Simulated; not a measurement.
**Settings compared: CoCl$_{2}$**

The input file (plane waves):

```yaml
crystal:
  lattice:
    - [1.796852, 3.112234, 0.0]
    - [-1.796852, 3.112234, 0.0]
    - [-1.796852, 1.037408, 5.891483]
  atoms:
    - { symbol: Co, position: [0.0, 0.0, 0.0] }
    - { symbol: Cl, position: [0.25, 0.5, 0.75] }
    - { symbol: Cl, position: [0.75, 0.5, 0.25] }
  symmetry: { tolerance: 0.0003 }
kpoints:
  mp_grid: { grid: [6, 6, 6], shift: [0, 0, 0] }
magnetization:
  spin_polarized: false
scf:
  occupations: { method: fermi_dirac }
hamiltonian:
  pseudopotentials: { kind: paw }
  xc: pbe
basis:
  ecutwfc: 420
output:
  forces: true
  stress: true
  eigenvalues: true
```

Launch command:

```bash
dft run input.yaml --threads 1 --pin off --max-ram 2560MiB --backend cpu --events-out ev --progress --plain --runs-dir out
```

Origin of the cell: a database entry, scaled a little.

The smearing width isn't typed, so it takes its default of 0.1 eV.

Output of this run (shortened):

```
Warning: crystal.lattice misses the space group found at crystal.symmetry.tolerance 3.0e-4 in a digit that the deck types, which is why this is a warning: making the lattice exact moves one o […]
Pseudopotentials: kind: paw
Pseudopotential: Co, paw, valence charge 17, recommended cutoff 420 eV (normal), Co.paw
Pseudopotential: Cl, paw, valence charge 7, recommended cutoff 420 eV (normal), Cl.paw
Functional definition: PBE
  exchange = pbe_x(kappa = kappa, mu = beta*pi^2/3)
  correlation = pbe_c(beta = beta)
Crystal: 3 atoms, lattice volume = 65.893 Å³
Basis set: ecut = 420 eV, 1273 PW (Γ), exchange–correlation on 50×50×90 points (8 copies of the dense FFT grid, shifted against one another)
Bands: 20, of which v1, the nominal top of the filled ones, is band 16 counted from 1 (15 counted from 0)
Symmetry: 12 space group operations
Space group: R-3m (ITA 166), of the structure as read, at distance tolerance 1.2e-3 Å
[… 5 lines left out …]
Initial density: superposition of atomic densities (neutral atoms: chi_scale 0, normalization atom), corrected by the library's trained network
Functional: x = pbe(κ = 0.804, μ = 0.219515), c = pbe(β = 0.066725)
SCF iter   1: F=—  HF=-7285.712994 eV  Δρ=9.90e-4  dr2=2.02e-4
SCF iter   2: F=—  HF=-7285.713909 eV  Δρ=4.80e-4  dr2=6.63e-5
SCF iter   3: F=—  HF=-7285.713918 eV  Δρ=6.98e-4  dr2=1.08e-4
SCF iter   4: F=—  HF=-7285.713894 eV  Δρ=2.03e-4  dr2=2.19e-5
SCF iter   5: F=—  HF=-7285.713893 eV  Δρ=1.37e-4  dr2=1.04e-5
SCF iter   6: F=—  HF=-7285.713893 eV  Δρ=9.91e-5  dr2=4.12e-6
SCF iter   7: F=—  HF=-7285.713892 eV  Δρ=1.42e-5  dr2=1.46e-7
SCF iter   8: F=-7285.713892 eV  HF=-7285.713892 eV  Δρ=3.89e-6  dr2=8.55e-9
SCF 1 converged in 8 iterations: F = -7285.713892 eV  dr2 = 8.55e-9
SCF converged after 8 iterations
Free energy (F): -7285.713892 eV
Harris-Foulkes:  -7285.713892 eV  (|F-HF|=8.99e-10)
Internal energy: -7285.508919 eV  (E = F + TS)
E sigma→0 (E₀):  -7285.611406 eV
Entropy (-TS):   -0.204973 eV (-68.324 meV/atom)
Fermi energy:    5.191622 eV
--- Per-component energies (eV) ---
  E_band       = -486.348557
  E_kinetic    = 761.703688
  E_local      = -5301.113811  (includes V_loc(G=0)·N_el)
  E_nonlocal   = 523.317766
  E_hartree    = 2229.373128
  E_xc         = -366.381919
  E_vxc        = -439.994207  (∫ρ·V_xc dr)
  E_paw        = -2837.953563  (= ΣΔE_a)
  E_vpaw       = -489.015837  (= ΣTr[D̂ρ^β])
  E_aug_tail   = 0.000275  (compensation charges beyond the density's cutoff)
  E_ewald      = -2294.454482
  E_smearing   = -0.204973  (= −TS)
  Σ components = -7285.713892   (vs F -7285.713892, Δ=0.00e0)
--- Forces (eV/Å), atoms counted from 1 ---
  atom   1  Co    -0.000000    -0.000000     0.000000
  atom   2  Cl    -0.000000    -0.000000     1.725256
  atom   3  Cl     0.000000     0.000000    -1.725256
  max |Σ_I F_I| component: 2.22e-16 eV/Å
--- Stress (GPa, compression-positive) ---
       -8.944675       0.000000       0.000000
        0.000000      -8.944675       0.000000
        0.000000       0.000000     -10.608172
  P = ⅓ Tr σ = -9.4992 GPa (-94.992 kbar)
```

The same input was run again with these changes:

1. `scf.n_extra_bands` default → 32
2. `kpoints.mp_grid.grid` [6, 6, 6] → [3, 3, 3]
3. `magnetization` { spin_polarized: false } → { spin_polarized: true } (starts: random); typed moments: Co1 2, Cl2 -0.5, Cl3 4
4. `hamiltonian.xc` pbe → rpbe

```tsv
run	end	SCF iterations	P (GPa)	max force component (eV/Å)	moment (μB)	ΔE(σ→0) (meV/atom)
base	converged	8	-9.50	1.725	–	0
1	converged	8	-9.50	1.725	–	0.00
2	converged	8	-9.20	1.766	–	10.78
3	converged	15	-4.82	1.155	3.00	-340.74
4	converged	10	-6.88	1.604	–	–
```

Energies are compared only where functional, datasets, charge and starting cell are the same.

Not properties of the system: run 2 (too coarse or loose: `kpoints.mp_grid.grid` = [3, 3, 3]).

Caveats of the base run: no spin polarisation, so a magnetic state may lie lower; the k mesh is coarse if the cell is a metal.

Run 3: a starting moment was lost; one start, so the magnetic state may not be the lowest; typed moments were cut to what the open shells hold.
Run 4: forces of this functional can be a tenth off on datasets made under PBE.

The base run ran for 3 s on 1 thread of Intel(R) Xeon(R) Platinum 8259CL CPU @ 2.50GHz (Skylake/Cascade Lake), on a shared host, peak memory 0.4 GiB, from the program's own first density.
